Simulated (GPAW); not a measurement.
# MgTl (Pm-3m) in GPAW: convergence with density grid spacing (A)

Aim: find how far density grid spacing (A) must go before the results for MgTl settle, at PBE. This setting moves, with any that are tied to it; all else stays.

All numbers are computed with GPAW 26.7.0; they aren't measurements. Logs are shortened: lines on timing, memory, paths and dates and some standing lists are left out, and cuts for length are marked. The log counts tension as positive stress, the text compression.

**1. The structure**

Symmetry: Pm-3m, No. 221, cubic system. Conventional cell: a = 3.628 Å, b = 3.628 Å, c = 3.628 Å, α = 90.00°, β = 90.00°, γ = 90.00°. Tl (site symmetry m-3m) has 8 Mg at 3.14 Å as nearest neighbours. Around Mg (site symmetry m-3m) lie 8 Tl at 3.14 Å.

**2. With density grid spacing (A) 0.24**

File run.py:

```python
from ase import Atoms
from ase.dft.bandgap import bandgap
from ase.io import write
from ase.units import GPa
from gpaw import GPAW, PW

atoms = Atoms(['Tl', 'Mg'],
              cell=[[3.628, 0.0, 0.0],
                    [0.0, 3.628, 0.0],
                    [0.0, 0.0, 3.628]],
              scaled_positions=[[0.5, 0.5, 0.5],
                                [0.0, 0.0, 0.0]],
              pbc=True)

calc = GPAW(mode=PW(800),
            h=0.24,
            xc='PBE',
            kpts={'size': (7, 7, 7), 'gamma': True},
            occupations={'name': 'fermi-dirac', 'width': 0.05},
            nbands=21,
            convergence={'density': 1e-05, 'energy': 1e-05},
            maxiter=100,
            txt='gpaw.txt')
atoms.calc = calc
energy = atoms.get_potential_energy()
forces = atoms.get_forces()
stress = atoms.get_stress()
calc.write('gs.gpw')
write('result.traj', atoms)
print(f'Energy: {energy:.6f} eV')
print('Forces (eV/A):')
print(forces.round(4))
print('Stress (GPa):', (stress / GPa).round(3))
print('Fermi level:', round(calc.get_fermi_level(), 4), 'eV')
print(f'Gap: {bandgap(calc)[0]:.4f} eV, direct: {bandgap(calc, direct=True)[0]:.4f} eV')
```

Potentials or basis: GPAW PAW data sets (gpaw-data 1.2.1), pw.

On the command line:

```bash
$ OMP_NUM_THREADS=1 python run.py
```

Run time: 1.6 s. Hardware: 1 thread of Arm Neoverse V1, shared host; peak memory 0.12 GiB.

The program refused the input.

**3. With density grid spacing (A) 0.2**

run.py, as its differences from that of step 2:

```diff
@@ -15,3 +15,3 @@
 calc = GPAW(mode=PW(800),
-            h=0.24,
+            h=0.2,
             xc='PBE',
```

Potentials or basis: GPAW PAW data sets (gpaw-data 1.2.1), pw.

On the command line:

```bash
$ OMP_NUM_THREADS=1 python run.py
```

It took 12 s on 1 thread of Arm Neoverse V1, shared host; peak memory 0.16 GiB.

What came out:

| Quantity | Value |
| --- | --- |
| Free energy | -4.2226 eV |
| Pressure | 1.0 GPa |
| Band gap on the k mesh | none (metal or under the smearing width) |

**4. With density grid spacing (A) 0.17**

run.py, as its differences from that of step 3:

```diff
@@ -15,3 +15,3 @@
 calc = GPAW(mode=PW(800),
-            h=0.2,
+            h=0.17,
             xc='PBE',
```

On the command line:

```bash
$ OMP_NUM_THREADS=1 python run.py
```

It took 17 s on 1 thread of Arm Neoverse V1, shared host; peak memory 0.16 GiB.

Results:

```yaml
Free_energy: -4.2226 eV
Pressure: 1.0 GPa
Band_gap_on_the_k_mesh: none (metal or under the smearing width)
```

**5. With density grid spacing (A) 0.15**

run.py, as its differences from that of step 4:

```diff
@@ -15,3 +15,3 @@
 calc = GPAW(mode=PW(800),
-            h=0.17,
+            h=0.15,
             xc='PBE',
```

On the command line:

```bash
$ OMP_NUM_THREADS=1 python run.py
```

It took 17 s on 1 thread of Arm Neoverse V1, shared host; peak memory 0.17 GiB.

The run converged. Its results:

* Free energy: -4.2226 eV
* Pressure: 1.0 GPa
* Band gap on the k mesh: none (metal or under the smearing width)

**6. With density grid spacing (A) 0.13**

run.py, as its differences from that of step 5:

```diff
@@ -15,3 +15,3 @@
 calc = GPAW(mode=PW(800),
-            h=0.15,
+            h=0.13,
             xc='PBE',
```

Potentials or basis: GPAW PAW data sets (gpaw-data 1.2.1), pw.

On the command line:

```bash
$ OMP_NUM_THREADS=1 python run.py
```

Wall time 22 s (1 thread of Arm Neoverse V1, shared host); peak memory 0.18 GiB.

The run converged. Its results:

- Free energy: -4.2226 eV
- Pressure: 1.0 GPa
- Band gap on the k mesh: none (metal or under the smearing width)

**7. With density grid spacing (A) 0.11**

run.py, as its differences from that of step 6:

```diff
@@ -15,3 +15,3 @@
 calc = GPAW(mode=PW(800),
-            h=0.13,
+            h=0.11,
             xc='PBE',
```

On the command line:

```bash
$ OMP_NUM_THREADS=1 python run.py
```

Run time: 39 s. Hardware: 1 thread of Arm Neoverse V1, shared host; peak memory 0.22 GiB.

The run converged. Its results:

```yaml
Free_energy: -4.2226 eV
Pressure: 1.0 GPa
Band_gap_on_the_k_mesh: none (metal or under the smearing width)
```

**8. With density grid spacing (A) 0.09**

run.py, as its differences from that of step 7:

```diff
@@ -15,3 +15,3 @@
 calc = GPAW(mode=PW(800),
-            h=0.11,
+            h=0.09,
             xc='PBE',
```

Potentials or basis: GPAW PAW data sets (gpaw-data 1.2.1), pw.

On the command line:

```bash
$ OMP_NUM_THREADS=1 python run.py
```

gpaw.txt:

```text
__  _  _
 | _ |_)|_||  |
 |__||  | ||/\| - 26.7.0

Input parameters:
  mode=PW(ecut=800.0),
  convergence={'density': 1e-05, 'energy': 1e-05},
  h=0.09,
  kpts=MonkhorstPack(size=(7, 7, 7), gamma=True),
  maxiter=100,
  nbands=21,
  occupations=Occupations(name='fermi-dirac', width=0.05),
  xc=XC(name='PBE')

Diagonalizing LCAO Hamiltonian
Converting LCAO to pw mode
   .--------.
  /|        |
 * |        |
 | |   Tl   |
 | .--------.
 |/        /
 Mg-------*

Atoms  # Å, Bohr magnetons
|   | symbol |        x |        y |        z |    initial magnetic moments |
|---|--------|----------|----------|----------|-----------------------------|
| 0 |     Tl | 1.814000 | 1.814000 | 1.814000 | ( 0.0000,  0.0000,  0.0000) |
| 1 |     Mg | 0.000000 | 0.000000 | 0.000000 | ( 0.0000,  0.0000,  0.0000) |

Unit cell  # Å
| periodic |        x |        y |        z |  lengths |    angles |
|----------|----------|----------|----------|----------|-----------|
|      yes | 3.628000 | 0.000000 | 0.000000 | 3.628000 | 90.000000 |
|      yes | 0.000000 | 3.628000 | 0.000000 | 3.628000 | 90.000000 |
|      yes | 0.000000 | 0.000000 | 3.628000 | 3.628000 | 90.000000 |

Number of symmetries: 48
Symmetry operations  # r_c * U_cc + t_c -> r_c
|    | kind |            matrix            |
|----|------|------------------------------|
|  0 |  E   |  1, 0, 0,  0, 1, 0,  0, 0, 1 |
|  1 |  σ   |  1, 0, 0,  0, 1, 0,  0, 0,-1 |
|  2 |  σ   |  1, 0, 0,  0, 0, 1,  0, 1, 0 |
|  3 |  C4  |  1, 0, 0,  0, 0, 1,  0,-1, 0 |
|  4 |  C4  |  1, 0, 0,  0, 0,-1,  0, 1, 0 |
|  5 |  σ   |  1, 0, 0,  0, 0,-1,  0,-1, 0 |
|  6 |  σ   |  1, 0, 0,  0,-1, 0,  0, 0, 1 |
|  7 |  C2  |  1, 0, 0,  0,-1, 0,  0, 0,-1 |
|  8 |  σ   |  0, 1, 0,  1, 0, 0,  0, 0, 1 |
|  9 |  C2  |  0, 1, 0,  1, 0, 0,  0, 0,-1 |
| 10 |  C3  |  0, 1, 0,  0, 0, 1,  1, 0, 0 |
| 11 |  S6  |  0, 1, 0,  0, 0, 1, -1, 0, 0 |
| 12 |  S6  |  0, 1, 0,  0, 0,-1,  1, 0, 0 |
| 13 |  C3  |  0, 1, 0,  0, 0,-1, -1, 0, 0 |
| 14 |  C4  |  0, 1, 0, -1, 0, 0,  0, 0, 1 |
| 15 |  S4  |  0, 1, 0, -1, 0, 0,  0, 0,-1 |
| 16 |  C3  |  0, 0, 1,  1, 0, 0,  0, 1, 0 |
| 17 |  S6  |  0, 0, 1,  1, 0, 0,  0,-1, 0 |
| 18 |  σ   |  0, 0, 1,  0, 1, 0,  1, 0, 0 |
| 19 |  C4  |  0, 0, 1,  0, 1, 0, -1, 0, 0 |
| 20 |  C2  |  0, 0, 1,  0,-1, 0,  1, 0, 0 |
| 21 |  S4  |  0, 0, 1,  0,-1, 0, -1, 0, 0 |
| 22 |  S6  |  0, 0, 1, -1, 0, 0,  0, 1, 0 |
| 23 |  C3  |  0, 0, 1, -1, 0, 0,  0,-1, 0 |
| 24 |  S6  |  0, 0,-1,  1, 0, 0,  0, 1, 0 |
| 25 |  C3  |  0, 0,-1,  1, 0, 0,  0,-1, 0 |
| 26 |  C4  |  0, 0,-1,  0, 1, 0,  1, 0, 0 |
| 27 |  σ   |  0, 0,-1,  0, 1, 0, -1, 0, 0 |
| 28 |  S4  |  0, 0,-1,  0,-1, 0,  1, 0, 0 |
| 29 |  C2  |  0, 0,-1,  0,-1, 0, -1, 0, 0 |
| 30 |  C3  |  0, 0,-1, -1, 0, 0,  0, 1, 0 |
| 31 |  S6  |  0, 0,-1, -1, 0, 0,  0,-1, 0 |
| 32 |  C4  |  0,-1, 0,  1, 0, 0,  0, 0, 1 |
| 33 |  S4  |  0,-1, 0,  1, 0, 0,  0, 0,-1 |
| 34 |  S6  |  0,-1, 0,  0, 0, 1,  1, 0, 0 |
| 35 |  C3  |  0,-1, 0,  0, 0, 1, -1, 0, 0 |
| 36 |  C3  |  0,-1, 0,  0, 0,-1,  1, 0, 0 |
| 37 |  S6  |  0,-1, 0,  0, 0,-1, -1, 0, 0 |
| 38 |  σ   |  0,-1, 0, -1, 0, 0,  0, 0, 1 |
| 39 |  C2  |  0,-1, 0, -1, 0, 0,  0, 0,-1 |
| 40 |  σ   | -1, 0, 0,  0, 1, 0,  0, 0, 1 |
| 41 |  C2  | -1, 0, 0,  0, 1, 0,  0, 0,-1 |
| 42 |  C2  | -1, 0, 0,  0, 0, 1,  0, 1, 0 |
| 43 |  S4  | -1, 0, 0,  0, 0, 1,  0,-1, 0 |
| 44 |  S4  | -1, 0, 0,  0, 0,-1,  0, 1, 0 |
| 45 |  C2  | -1, 0, 0,  0, 0,-1,  0,-1, 0 |
| 46 |  C2  | -1, 0, 0,  0,-1, 0,  0, 0, 1 |
| 47 |  i   | -1, 0, 0,  0,-1, 0,  0, 0,-1 |

BZ-sampling:
  Number of BZ points: 343
  Number of IBZ points: 20

  Monkhorst-Pack size: [7, 7, 7]
  Monkhorst-Pack shift: [0, 0, 0]

K-points  # in reciprocal-cell coordinates
|     |                                coordinates |     weight |
|-----|--------------------------------------------|------------|
|   0 | (  0.00000000,   0.00000000,   0.00000000) | 0.00291545 |
|   1 | (  0.14285714,   0.00000000,   0.00000000) | 0.01749271 |
|   2 | (  0.14285714,   0.14285714,   0.00000000) | 0.03498542 |
|   3 | (  0.14285714,   0.14285714,   0.14285714) | 0.02332362 |
|   4 | (  0.28571429,   0.00000000,   0.00000000) | 0.01749271 |
|   5 | (  0.28571429,   0.14285714,   0.00000000) | 0.06997085 |
|   6 | (  0.28571429,   0.14285714,   0.14285714) | 0.06997085 |
|   7 | (  0.28571429,   0.28571429,   0.00000000) | 0.03498542 |
|   8 | (  0.28571429,   0.28571429,   0.14285714) | 0.06997085 |
|   9 | (  0.28571429,   0.28571429,   0.28571429) | 0.02332362 |
| ... |                                            |            |
|  19 | (  0.42857143,   0.42857143,   0.42857143) | 0.02332362 |

Plane wave coefficients: 2517
Cutoff: 800.0 eV

Spin-components: 1 (collinear spins)
Bands:           21
Projectors:      11
Spin-degeneracy: 2
Datatype:        complex128

Parallelization:
  kpt:    1
  domain: 1
  band:   1

Density:
  Valence electrons: 23.0
  Components: 1
  Grid points: [42 42 42]
  Charge: 0.0  # |e|

Potential:
  Grid points: [42 42 42]

species:
  Tl:
    name:    Thallium
    Z:       81.0
    valence: 13
    core:    68
    charge:  0.0  # [|e|]
    compensation charges:
      type: gauss
      rc: 0.38  # [Å]
      lmax: 2
    cutoffs:
      filter: 2.11  # [Å]
      core: 2.55  # [Å]
    projectors
    | kind |    occ | energy [eV] | rcut [Å] |
    |------|--------|-------------|----------|
    |   6s |  2.000 |      -9.493 |    1.212 |
    |   6p |  1.000 |      -2.379 |    1.270 |
    |   5d | 10.000 |     -15.517 |    1.191 |
    |    s |        |      17.718 |    1.212 |
    |    p |        |      24.832 |    1.270 |
    |    d |        |      11.695 |    1.191 |

    Using partial waves for Tl as LCAO basis

  Mg:
    name:    Magnesium
    Z:       12.0
    valence: 10
    core:    2
    charge:  0.0  # [|e|]
    compensation charges:
      type: gauss
      rc: 0.33  # [Å]
      lmax: 2
    cutoffs:
      filter: 1.86  # [Å]
      core: 0.54  # [Å]
    projectors
    | kind |    occ | energy [eV] | rcut [Å] |
    |------|--------|-------------|----------|
    |   2s |  2.000 |     -79.840 |    1.090 |
    |   3s |  2.000 |      -4.705 |    1.090 |
    |   2p |  6.000 |     -46.613 |    1.085 |
    |   3p |  0.000 |      -1.330 |    1.085 |
    |    d |        |       0.000 |    1.037 |

    Using partial waves for Mg as LCAO basis

Reference energy: -555494.625160  # eV

eigensolver:
  PPCG
  Converge bands: occupied
  niter=2

density mixing:
  MSR1-Mixer
  Pratt-step length: 0.05
  Maximum mixing coefficient: 0.75
  Old densities: 10
  SVD Regularization: 0.005
  Good broyden scale: 1.0
  Trust region scale: 1.0
  Backstep threshold: 4.0
  History deletion threshold: 6.0
  Fourier metric: weight=20.0, sigma=0.015

occupation numbers:
  Fermi-Dirac:
    width: 0.0500  # eV

poisson solver:
  ecut: 6400.0  # eV

xc functional:
[... 9 lines left out ...]
|iter     | |      energy | eigst |  dens |
|---------|-|-------------|-------|-------|
|iter:   1| |   -4.310707 | +0.06 |       |
|iter:   2| |   -4.297213 | -2.18 | -1.42 |
|iter:   3| |   -4.219273 | -2.17 | -1.45 |
|iter:   4| |   -4.220335 | -3.28 | -1.97 |
|iter:   5| |   -4.221044 | -3.88 | -2.41 |
|iter:   6| |   -4.221066 | -5.46 | -3.44 |
|iter:   7| |   -4.221068c| -6.94 | -4.23 |
|iter:   8| |   -4.221068c| -7.56c| -4.92 |
|iter:   9| |   -4.221069c| -7.73c| -5.47c|

Converged in 9 steps
Energy contributions relative to reference atoms: (reference = -555494.625160)

Energy contributions:
  Kinetic:          -0.162425
  Coulomb:           2.080331
  Zero:              0.118101
  External:          0.000000
  Xc:               -6.255559
  Entropy:          -0.003036
  Spinorbit:         0.000000
  ----------------------------
  Free energy:      -4.222586
  Extrapolated:     -4.221069

dipole moment: (-5.223373, -5.223373, -5.223373)  # |e|*Ang

Fermi level: 6.417
Eigenvalues  # (at kpt = [0.000, 0.000, 0.000])
| band index |      eig [eV] | occ [0-2] |
|------------|---------------|-----------|
|          0 |       -70.367 |     2.000 |
|        ... |               |           |
|          2 |       -37.144 |     2.000 |
|          3 |       -37.144 |     2.000 |
|          4 |        -5.277 |     2.000 |
|          5 |        -5.277 |     2.000 |
|          6 |        -4.918 |     2.000 |
|          7 |        -4.918 |     2.000 |
[... 8 lines left out ...]
|         16 |        20.175 |     0.000 |
|         17 |        20.175 |     0.000 |
|        ... |               |           |
|         20 |        20.956 |     0.000 |

No gap
No difference between direct/indirect transitions

Forces  # eV/Ang
|        x |        y |        z |
|----------|----------|----------|
| -0.00000 | -0.00000 | -0.00000 |  # Tl   0
|  0.00000 |  0.00000 |  0.00000 |  # Mg   1

Stress tensor  # eV/Ang^3
|         x |         y |         z |
|-----------|-----------|-----------|
| -0.006121 |  0.000000 |  0.000000 |
|  0.000000 | -0.006121 |  0.000000 |
|  0.000000 |  0.000000 | -0.006121 |

# Writing to gs.gpw (mode='')
```

It took 60 s on 1 thread of Arm Neoverse V1, shared host; peak memory 0.28 GiB.

Results:

* Free energy: -4.2226 eV
* Pressure: 1.0 GPa
* Band gap on the k mesh: none (metal or under the smearing width)

**9. The series at a glance**

| density grid spacing (A) | energy less the tightest run, at zero smearing (meV/atom) | SCF cycles | CPU time (s) | peak memory (GiB) |
| --- | --- | --- | --- | --- |
| 0.24 | refused | - | - | - |
| 0.2 | -0.01 | 9 | 12 | 0.16 |
| 0.17 | 0.00 | 9 | 17 | 0.16 |
| 0.15 | 0.00 | 9 | 17 | 0.17 |
| 0.13 | 0.00 | 9 | 22 | 0.18 |
| 0.11 | 0.00 | 9 | 39 | 0.22 |
| 0.09 | 0.00 | 9 | 60 | 0.28 |

Against the tightest run, the energy stays within 1 meV/atom from 0.2 on. The tightest run that finished is the yardstick and may itself not be fully converged.
